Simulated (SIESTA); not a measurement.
The system is La3InN.

```
La In N
1.0
     5.12750    0.00000    0.00000
     0.00000    5.12750    0.00000
     0.00000    0.00000    5.12750
La In N
3 1 1
Direct
  0.50000 0.00000 0.50000
  0.00000 0.50000 0.50000
  0.50000 0.50000 0.00000
  0.00000 0.00000 0.00000
  0.50000 0.50000 0.50000
```

```yaml
Program: SIESTA 5.4.2
Task: single point
Functional: PBE
Potentials_or_basis: PseudoDojo 0.4 standard (PBE files)
Basis: DZP (energy shift 0.003 Ry; two zetas on semicore shells)
Grid_cutoff: 800 Ry
Energy_shift: 0.003 Ry
k_mesh: 5 × 5 × 5
Occupations: fermi-dirac, width 0.05 eV
Spin: no spin polarisation
```

On this cell: pressure 4.4 GPa; largest force zero by symmetry; band gap on the k mesh none (metal or under the smearing width).

The same run follows on a disturbed copy (atoms moved at random, drawn with an rms of 0.05 Å):

```xyz
5
Lattice="5.1275 0.0000 0.0000 0.0000 5.1275 0.0000 0.0000 0.0000 5.1275" Properties=species:S:1:pos:R:3 pbc="T T T"
La    2.5709   -0.0125    2.5609
La    0.0157    2.5590    2.5426
La    2.5629    2.5724    0.0196
In    0.0241    0.0343    0.0202
N     2.5716    2.5498    2.5548
```

Question: What does the disturbed cell give?

Answer: The energy (extrapolated to zero smearing) moves by +2.2 meV/atom; pressure 4.3 GPa; largest force 0.353 eV/Å; band gap on the k mesh none (metal or under the smearing width).

Forces on the atoms (eV/Å):
```
La   0.054  0.110  0.110
La  -0.117 -0.010  0.178
La   0.082 -0.059 -0.338
In  -0.050 -0.101 -0.075
N    0.033  0.057  0.126
```

Caveats: the basis of atomic orbitals isn't converged, which shifts pressures, moduli and gaps.

Cost: of two timed runs behind this (PBE single point; inputs of 5 atoms), the shorter needed 4.8 min of wall time and the longer 5.1 min, on one thread of Arm Neoverse V1. Launch command: `siesta La3InN.fdf > La3InN.out 2>&1`. The hosts were shared with other jobs, which can slow a run.
